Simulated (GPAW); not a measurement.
Crystal: NbCo3.

```xyz
4
Lattice="3.6145 0.0000 0.0000 0.0000 3.6145 0.0000 0.0000 0.0000 3.6145" Properties=species:S:1:pos:R:3 pbc="T T T"
Nb    0.0000    0.0000    0.0000
Co    0.0000    1.8072    1.8072
Co    1.8072    0.0000    1.8072
Co    1.8072    1.8072    0.0000
```

The cell comes from a database or a generator and needn't be the stable form of this composition.

Base run:

```yaml
Program: GPAW 26.7.0
Functional: PBEsol
Potentials_or_basis: PAW data sets generated in the run's folder for this functional
Cutoff: 600 eV
Basis: pw
k_mesh: 7 × 7 × 7
Occupations: fermi-dirac, width 0.05 eV
Spin: collinear spin, ferromagnetic start
Starting_moments: "[0.0, 2.0, 2.0, 2.0] μB"
Hubbard_terms: Co d U = 8 eV
```

Its results: pressure 43.9 GPa; net moment 6.19 μB per cell; site moments Nb +0.12; Co +2.00 μB.

Task: The run is repeated on the same cell with these changes: hubbard terms from Co d U = 8 eV to Co d U = 3 eV. What comes out?

Result: Pressure -1.3 GPa; net moment 1.80 μB per cell; site moments Nb -0.52; Co +0.94 μB.

Caveats: the U is typed as a test and isn't derived for this compound; the pressure on the cell as given is tens of GPa (some runs).

Not every run made on this cell is shown here.

Cost: of two timed runs behind this (PBEsol+U band structure; inputs of 4 atoms), the shorter needed 5.1 min of wall time and the longer 5.9 min, on one thread of Arm Neoverse V1. The hosts were shared with other jobs.
